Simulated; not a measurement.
BaO, space group P6_3/mmc, Wannier functions of the valence bands

With the DFT code, driven from Python.

The cells in order, each with its output:

```python
from pathlib import Path

import dft
from pymatgen.core import Lattice, Structure
from pymatgen.io.ase import AseAtomsAdaptor
import tomllib
```

```python
pmg_structure = Structure(
    Lattice([(3.818633, 0.0, 0.0), (-1.909317, 3.307034, 0.0), (0.0, 0.0, 6.654199)]),
    ["Ba", "Ba", "O", "O"],
    [
        (1 / 3, 2 / 3, 0.25),
        (2 / 3, 1 / 3, 0.75),
        (0.0, 0.0, 0.5),
        (0.0, 0.0, 0.0),
    ],
)
cell = dft.Crystal.from_ase(AseAtomsAdaptor.get_atoms(pmg_structure))
```

```python
calc = (
    cell.calculation()
    .functional(dft.Functional.LDA)
    .basis(550)
    .kpoints(mesh=(6, 6, 4))
    .occupations("fixed")
    .wannier(mesh=(6, 6, 2), projections=[dft.TrialShell("O", "p")], minimise=True)
)
out = calc.run(runs_dir="w90")
spreads = tomllib.loads(Path(out.output_folder, "results", "wannier.spreads.toml").read_text())
print("converged:", spreads["converged"], "in", spreads["n_iter"], "steps; least projectability", round(spreads["least_projectability"], 3))
print("invariant, diagonal, off-diagonal spread (A^2):", *(round(spreads[k], 4) for k in ("omega_i_ang2", "omega_d_ang2", "omega_od_ang2")))
for function in spreads["wannier"]:
    print("centre", [round(v, 3) for v in function["r"]], "spread", round(function["spread"], 4))
```

    converged: True in 25 steps; least projectability 0.855
    invariant, diagonal, off-diagonal spread (A^2): 10.3715 0.0 0.0565
    centre [-0.0, -0.0, -0.0] spread 1.738
    centre [0.0, 0.0, 3.327] spread 1.738
    centre [0.0, 0.0, 3.327] spread 1.738
    centre [0.0, -0.0, 0.0] spread 1.738
    centre [-0.0, 0.0, 3.327] spread 1.738
    centre [0.0, 0.0, 0.0] spread 1.738

This cell is a computed structure, which may not be the phase found in nature. It ran for 6.6 s on 1 thread of Arm Neoverse V2 (shared host), peak memory 0.46 GiB.
